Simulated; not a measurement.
Input of a run:

Contents of input.yaml:

```yaml
crystal:
  lattice:
    - [3.798949, 0.0, 0.0]
    - [0.0, 1.806697, 2.139481]
    - [0.0, -1.806697, 2.139481]
  atoms:
    - { symbol: Ti, position: [0.0, 0.044836, 0.044836] }
    - { symbol: Si, position: [0.5, 0.556664, 0.556664] }
hamiltonian:
  xc: pbesol
  pseudopotentials: { kind: paw }
  hubbard: { sites: [{ species: Ti, l: d, u_eff: 1.0 }] }
kpoints:
  mp_grid: { grid: [7, 10, 10] }
  band_path:
    path:
      - [[0.0, 0.0, 0.0], [0.0, 0.428276372, -0.428276372], [0.0, 0.0, -0.5], [-0.5, 0.0, -0.5], [-0.5, 0.428276372, -0.428276372], [-0.5, 0.0, 0.0], [0.0, 0.0, 0.0], [0.0, -0.5, -0.5], [0.0, -0.428276372, -0.571723628], [-0.5, -0.428276372, -0.571723628], [-0.5, -0.5, -0.5], [0.0, -0.5, -0.5]]
      - [[-0.5, 0.0, 0.0], [-0.5, -0.5, -0.5]]
    npoints: 14
scf:
  occupations: { method: fermi_dirac, width: 0.05 }
  n_extra_bands: 6
output:
  forces: true
  stress: true
  eigenvalues: true
  fatbands: false
```

Potentials or basis: built-in PAW.

Run with:

```bash
$ dft run input.yaml --threads 2 --pin off --max-ram 5632MiB --backend cpu --events-out ev --progress --plain --runs-dir out
```

**Question.** Estimate the pressure.

**Answer.** -3.2 GPa.

**Question.** What does it give for the largest force?

**Answer.** 0.045 eV/Å.

**Question.** What does it give for the band gap on the k mesh?

**Answer.** None (metal or under the smearing width).

Stress tensor (GPa, compression positive):
```
-2.61  0.00  0.00
 0.00 -2.96  0.00
 0.00  0.00 -4.07
```

Caveat: U without spin polarisation on a metal has little footing; the PAW data sets come from PBE, with cores solved anew for the run's functional, which leaves a small shift of forces and pressure; the U is typed as a test and isn't derived for this compound.

Cost: the PBEsol+U band structure behind this (2 atoms in its input) took 5.9 s of wall time on 2 threads of Arm Neoverse V2, with a peak memory of 0.35 GiB. The host was shared, and the program was a development build.
